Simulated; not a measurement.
# WN2: the cost of one run

Method: DFT PBE+D3(BJ), scalar-relativistic, plane waves, PAW.

1 further run of the same task is left out (set aside as unsound or not needed).

### 1 The structure to begin with

Symmetry: R-3m, No. 166, trigonal system. The conventional cell has a = 3.006 Å, b = 3.006 Å, c = 14.223 Å, α = 90.00°, β = 90.00°, γ = 120.00°. W (site symmetry -3m) has 6 N at 2.02 Å as nearest neighbours. Around N (site symmetry 3m) lie 3 W at 2.02 Å.

Coordinates:

```cif
data_structure
_symmetry_space_group_name_H-M 'R-3m:H'
_symmetry_Int_Tables_number 166
_cell_length_a 3.0061
_cell_length_b 3.0061
_cell_length_c 14.2228
_cell_angle_alpha 90.000
_cell_angle_beta 90.000
_cell_angle_gamma 120.000
_cell_volume 111.30
loop_
_atom_site_label
_atom_site_type_symbol
_atom_site_symmetry_multiplicity
_atom_site_Wyckoff_symbol
_atom_site_fract_x
_atom_site_fract_y
_atom_site_fract_z
_atom_site_occupancy
W1 W 3 a 0.00000 0.00000 0.00000 1
N1 N 6 c 0.33333 0.66667 0.92685 1
```

It is the result of an earlier relaxation at this level (volume 12.37 Å³/atom; gap on the mesh: 0.12 eV).

### 2 Plan of the line

The energy is mapped over volume and the cell's shape.

- volume per atom: 5 values from 11.38 to 13.36 Å³
- c/a of the conventional cell: 5 values from 4.194 to 5.338

Nothing else is relaxed (fractional coordinates fixed). Energies count from the relaxed crystal. Points are written as (first, second).

### 3 The run at (11.38 Å³, 4.194)

input.yaml reads:

```yaml
crystal:
  lattice:
    - [1.5217965076, 0.8786096233, 4.2548415823]
    - [-1.5217965076, 0.8786096233, 4.2548415823]
    - [0.0, -1.7572192467, 4.2548415822]
  atoms:
    - { symbol: W, position: [0.0, 0.0, 0.0] }
    - { symbol: "N", position: [0.260182733, 0.260182733, 0.260182733] }
    - { symbol: "N", position: [0.739817267, 0.739817267, 0.739817267] }
basis:
  ecutwfc: 520.0
kpoints:
  mp_grid: { grid: [15, 15, 15] }
hamiltonian:
  xc: pbe
  pseudopotentials: { kind: paw, paw: { folder: soft_1 } }
  dispersion: d3bj
scf:
  occupations: { method: gaussian, width: 0.03 }
output:
  forces: true
  stress: true
  eigenvalues: true
```

Started as:

```bash
dft run input.yaml --threads 1 --pin off --max-ram 2048MiB --backend cpu --events-out ev --progress --plain --runs-dir out
```

Q: Estimate wall time and peak memory on 1 thread of Arm Neoverse N1, shared host.

About 23 s, with a peak of 0.46 GiB.
